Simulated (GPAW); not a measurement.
Write an ASE script for GPAW 26.7.0 that does the following.

| Property | Result |
| --- | --- |
| Task | optical spectrum by the Bethe-Salpeter equation |
| Functional | LDA |
| Potentials or basis | the program's PAW data sets (release 1.2.1) made for this functional |
| Cutoff | 450 eV |
| Basis | pw |
| k mesh | 7 × 7 × 7 |
| Occupations | fermi-dirac, width 0.05 eV |
| Spin | no spin polarisation |
| Valence bands | 4 |
| Conduction bands | 1 |
| Integrate gamma | WS |
| Bse mode | BSE |
| Direction | 0 |
| Response ecut | 80 eV |
| Maxiter | 60 |
| Response k mesh | 5 × 5 × 5 |
| Scissors | 1.05 eV |
| Scissors from | G0W0 less DFT direct gap, same cell and functional |
| Eta | 0.1 eV |
| Response bands | 20 |

The structure of AlP lies in AlP.cif:

```cif
data_AlP
_cell_length_a 5.45100000
_cell_length_b 5.45100000
_cell_length_c 5.45100000
_cell_angle_alpha 90.00000000
_cell_angle_beta 90.00000000
_cell_angle_gamma 90.00000000
_space_group_name_H-M_alt 'F-43m'
_space_group_name_Hall 'F -4 2 3'
_space_group_IT_number 216
loop_
_space_group_symop_operation_xyz
'x,y,z'
'y,-x,-z'
'-x,-y,z'
'-y,x,-z'
'x,-y,-z'
'y,x,z'
'-x,y,-z'
'-y,-x,z'
'z,x,y'
'-z,y,-x'
'z,-x,-y'
'-z,-y,x'
'-z,x,-y'
'z,y,x'
'-z,-x,y'
'z,-y,-x'
'y,z,x'
'-x,-z,y'
'-y,z,-x'
'x,-z,-y'
'-y,-z,x'
'x,z,y'
'y,-z,-x'
'-x,z,-y'
'x,y+1/2,z+1/2'
'y,-x+1/2,-z+1/2'
'-x,-y+1/2,z+1/2'
'-y,x+1/2,-z+1/2'
'x,-y+1/2,-z+1/2'
'y,x+1/2,z+1/2'
'-x,y+1/2,-z+1/2'
'-y,-x+1/2,z+1/2'
'z,x+1/2,y+1/2'
'-z,y+1/2,-x+1/2'
'z,-x+1/2,-y+1/2'
'-z,-y+1/2,x+1/2'
'-z,x+1/2,-y+1/2'
'z,y+1/2,x+1/2'
'-z,-x+1/2,y+1/2'
'z,-y+1/2,-x+1/2'
'y,z+1/2,x+1/2'
'-x,-z+1/2,y+1/2'
'-y,z+1/2,-x+1/2'
'x,-z+1/2,-y+1/2'
'-y,-z+1/2,x+1/2'
'x,z+1/2,y+1/2'
'y,-z+1/2,-x+1/2'
'-x,z+1/2,-y+1/2'
'x+1/2,y,z+1/2'
'y+1/2,-x,-z+1/2'
'-x+1/2,-y,z+1/2'
'-y+1/2,x,-z+1/2'
'x+1/2,-y,-z+1/2'
'y+1/2,x,z+1/2'
'-x+1/2,y,-z+1/2'
'-y+1/2,-x,z+1/2'
'z+1/2,x,y+1/2'
'-z+1/2,y,-x+1/2'
'z+1/2,-x,-y+1/2'
'-z+1/2,-y,x+1/2'
'-z+1/2,x,-y+1/2'
'z+1/2,y,x+1/2'
'-z+1/2,-x,y+1/2'
'z+1/2,-y,-x+1/2'
'y+1/2,z,x+1/2'
'-x+1/2,-z,y+1/2'
'-y+1/2,z,-x+1/2'
'x+1/2,-z,-y+1/2'
'-y+1/2,-z,x+1/2'
'x+1/2,z,y+1/2'
'y+1/2,-z,-x+1/2'
'-x+1/2,z,-y+1/2'
'x+1/2,y+1/2,z'
'y+1/2,-x+1/2,-z'
'-x+1/2,-y+1/2,z'
'-y+1/2,x+1/2,-z'
'x+1/2,-y+1/2,-z'
'y+1/2,x+1/2,z'
'-x+1/2,y+1/2,-z'
'-y+1/2,-x+1/2,z'
'z+1/2,x+1/2,y'
'-z+1/2,y+1/2,-x'
'z+1/2,-x+1/2,-y'
'-z+1/2,-y+1/2,x'
'-z+1/2,x+1/2,-y'
'z+1/2,y+1/2,x'
'-z+1/2,-x+1/2,y'
'z+1/2,-y+1/2,-x'
'y+1/2,z+1/2,x'
'-x+1/2,-z+1/2,y'
'-y+1/2,z+1/2,-x'
'x+1/2,-z+1/2,-y'
'-y+1/2,-z+1/2,x'
'x+1/2,z+1/2,y'
'y+1/2,-z+1/2,-x'
'-x+1/2,z+1/2,-y'
loop_
_atom_site_label
_atom_site_type_symbol
_atom_site_symmetry_multiplicity
_atom_site_Wyckoff_symbol
_atom_site_fract_x
_atom_site_fract_y
_atom_site_fract_z
_atom_site_occupancy
P1 P 4 c 0.2500000000 0.2500000000 0.2500000000 1
Al1 Al 4 a 0.0000000000 0.0000000000 0.0000000000 1
```

The input as run:

run.py

```python
import numpy as np
import spglib
from ase import Atoms
from ase.dft.bandgap import bandgap
from ase.io import read, write
from gpaw import GPAW, PW
from gpaw.response.bse import BSE

atoms = read('AlP.cif')
cell, positions, numbers = spglib.find_primitive(
    (atoms.cell[:], atoms.get_scaled_positions(), atoms.numbers), symprec=1e-4)
atoms = Atoms(numbers, cell=cell, scaled_positions=positions, pbc=True)

calc = GPAW(mode=PW(450),
            xc='LDA',
            kpts={'size': (7, 7, 7), 'gamma': True},
            occupations={'name': 'fermi-dirac', 'width': 0.05},
            nbands=11,
            convergence={'density': 1e-06},
            maxiter=60,
            txt='gpaw.txt')
atoms.calc = calc
energy = atoms.get_potential_energy()
calc.write('gs.gpw')
write('result.traj', atoms)
print(f'Energy: {energy:.6f} eV')
print('Fermi level:', round(calc.get_fermi_level(), 4), 'eV')
print(f'Gap: {bandgap(calc)[0]:.4f} eV, direct: {bandgap(calc, direct=True)[0]:.4f} eV')

dense = calc.fixed_density(kpts={'size': (5, 5, 5), 'gamma': True},
                           nbands=26, convergence={'bands': 20, 'eigenstates': 1e-7},
                           update_fermi_level=True, txt='dense.txt')
dense.write('dense.gpw', mode='all')
gap = bandgap(dense, direct=True)[0]
print(f'Direct gap on the dense mesh: {gap:.4f} eV')

bse = BSE('dense.gpw',
          ecut=80,
          valence_bands=range(0, 4),
          conduction_bands=range(4, 5),
          nbands=20,
          mode='BSE',
          integrate_gamma='WS',
          direction=0,
          txt='bse.txt',
          eshift=1.05)
bse.get_dielectric_function(w_w=np.linspace(0, 12, 241), eta=0.1, filename='bse.csv', write_eig='eig.dat')
_, energies, weights = np.loadtxt('eig.dat', unpack=True)
bright = energies[weights > 1e-3 * weights.max()]
print(f'Lowest exciton {energies.min():.4f} eV, lowest bright one {bright.min():.4f} eV')
```

Potentials or basis: the program's PAW data sets (release 1.2.1) made for this functional, pw.

The run is started by

```console
$ OMP_NUM_THREADS=1 python run.py
```

It gave:

```yaml
Band_gap_on_the_k_mesh_mean-field_level: 1.57 eV, indirect (least direct gap 3.16 eV)
Exciton_binding_energy: 0.22 eV
```

Caveat: the band lists can cut through equal levels, which moves peak heights; the k mesh is coarse; on so coarse a mesh excitons come out too strongly bound; on this mesh the treatment of q = 0 moves the result by about a tenth of an eV; the long-wavelength limit can be off by a per cent or two; the static dielectric constant lacks the antiresonant part and is too small; spectra need much finer meshes, so this one isn't converged; an odd mesh through Γ misses points on the zone boundary, where band edges often lie.

It took 110 s on 1 thread of AMD EPYC 7B13 (Zen 3), on a shared host, peak memory 0.25 GiB.
